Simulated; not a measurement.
**InRh: what a set of calculations says**

Plane-wave DFT with scalar-relativistic PAW potentials. The crystal relaxes under PBE to Pm-3m with a = 3.237 Å, 16.96 Å³/atom. No spin polarisation.

```cif
data_structure
_symmetry_space_group_name_H-M 'Pm-3m'
_symmetry_Int_Tables_number 221
_cell_length_a 3.2370
_cell_length_b 3.2370
_cell_length_c 3.2370
_cell_angle_alpha 90.000
_cell_angle_beta 90.000
_cell_angle_gamma 90.000
_cell_volume 33.92
loop_
_atom_site_label
_atom_site_type_symbol
_atom_site_symmetry_multiplicity
_atom_site_Wyckoff_symbol
_atom_site_fract_x
_atom_site_fract_y
_atom_site_fract_z
_atom_site_occupancy
In1 In 1 b 0.50000 0.50000 0.50000 1
Rh1 Rh 1 a 0.00000 0.00000 0.00000 1
```

Each line comes from a run of its own, at the level named and at that level's relaxed cell.

- Compression. PBEsol: B0 = 175 GPa, B' = 5.1.
- Elasticity. PBEsol: B = 173, G = 40, E = 112 GPa, ν = 0.39 (Hill).
- Under pressure. PBEsol: at 60 GPa the volume is 81.4 % of its rest value, relaxed within the start's symmetry (group found there: Pm-3m).

All values are for 0 K without zero-point motion.

Time and hardware: 16 of the runs behind this (inputs of 2 atoms) needed 3.9 s to 2.7 min of wall time each (median 9.8 s), on one thread of various Arm Neoverse processors. The hosts were shared, and the program was a development build.
